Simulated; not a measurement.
**SnO: the effect of functional**

SnO:

```
Sn O
1.0
     3.88849    0.00000    0.00000
     0.00000    3.88849    0.00000
     0.00000    0.00000    4.98276
Sn O
2 2
Direct
  0.50000 0.00000 0.76463
  0.00000 0.50000 0.23537
  0.00000 0.00000 0.00000
  0.50000 0.50000 0.00000
```

The cell is a database's computed one.

The cell isn't the ideal one: volume scaled by 1.06.

Alike in all runs:

```yaml
Program: an electronic-structure code
Task: single point
Potentials_or_basis: all-electron LAPW, scalar-relativistic
Cutoff: 305 eV (chosen from the basis error)
Basis_error_allowed: 0.002 eV/atom
k_mesh: 7 × 7 × 6
Occupations: fermi-dirac, width 0.05 eV
Spin: no spin polarisation
```

Task: One run gave: gap on the mesh 0.55 eV; pressure -5.3 GPa; largest force 0.67 eV/Å. Which functional did it use?
A. r2SCAN
B. LDA
C. PBEsol

Result: C.

```csv
functional,gap on the mesh (eV),pressure (GPa),largest force (eV/Å)
LDA,0.64,-7.8,0.95
PBEsol,0.55,-5.3,0.67
r2SCAN,0.73,-5.4,0.88
```

Caveats: spin-orbit coupling is left out, which moves the levels of the heavy elements; an odd mesh through Γ misses points on the zone boundary, where band edges often lie.

Wall-clock times with 4 atoms in the input: PBEsol single point, 14 s on 2 threads of Intel Xeon Platinum 8375C (Ice Lake); LDA single point, 16 s on 2 threads of AMD EPYC 7R43 (Zen 3); r2SCAN single point, 19 s on 2 threads of AMD EPYC 7R43 (Zen 3). This isn't a like-for-like benchmark. The hosts were shared, and the program was a development build.
